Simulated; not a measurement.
Ge:

```
Ge
1.0
     1.48805   -2.59469    0.00000
     1.48805    2.59469    0.00000
     0.00000    0.00000    4.72760
Ge
2
Cartesian
  1.4881 0.8643 1.1819
  1.4881 -0.8643 3.5457
```

This isn't the form of Ge at room conditions, which is diamond.

* Program: an electronic-structure code
* Task: relaxation of cell and atoms
* Functional: BLYP
* Potentials or basis: built-in PAW
* Cutoff: 420 eV (not typed: the program's choice for these potentials)
* k mesh: 10 × 10 × 6
* Occupations: fermi-dirac, width 0.05 eV
* Spin: no spin polarisation

At the start: volume 18.25 Å³/atom.

**Question.** Where does the relaxation end?

**Answer.** It ends after 15 steps and the volume is 21.46 Å³/atom (+17.6 %); space group Fmmm (No. 69, to 0.05 Å).

Step by step:
| step | energy change (eV) | largest force (eV/Å) | volume (Å³) |
| --- | --- | --- | --- |
| 1 | 0.0000 | 0.0005 | 36.51 |
| 2 | -0.1856 | 0.0038 | 41.38 |
| 3 | -0.1940 | 0.0055 | 42.45 |
| 4 | -0.1954 | 0.0190 | 42.53 |
| 5 | -0.1978 | 0.0471 | 42.84 |
| 6 | -0.2057 | 0.0702 | 43.34 |
| 7 | -0.2116 | 0.0457 | 43.55 |
| 8 | -0.2208 | 0.0024 | 42.79 |
| 9 | -0.2250 | 0.0032 | 42.73 |
| 10 | -0.2254 | 0.0013 | 42.73 |
| 11 | -0.2254 | 0.0002 | 42.72 |
| 12 | -0.2296 | 0.0003 | 42.72 |
| 13 | -0.2298 | 0.0000 | 42.88 |
| 14 | -0.2298 | 0.0000 | 42.92 |
| 15 | -0.2298 | 0.0000 | 42.92 |

Final structure:
```
Ge
1.0
     1.53458   -2.68525    0.00000
     1.53458    2.68525    0.00000
     0.00000    0.00000    5.20774
Ge
2
Direct
  0.25003 0.74997 0.25000
  0.74997 0.25003 0.75000
```

Caveat: the volume moved by over 15 %; the plane-wave basis is chosen anew once the cell has moved, so the energies of steps on either side of that aren't comparable; the PAW data sets come from PBE, with cores solved anew for the run's functional, which leaves a small shift of forces and pressure.

Time and hardware: the BLYP cell relaxation behind this (2 atoms in its input) took 35 s of wall time on 2 threads of Arm Neoverse V2, with a peak memory of 0.38 GiB. Command: `dft run input.yaml --threads 2 --pin off --max-ram 5632MiB --backend cpu --events-out ev --progress --plain --runs-dir out`. The host was shared, so the time is rough. The program was a development build.
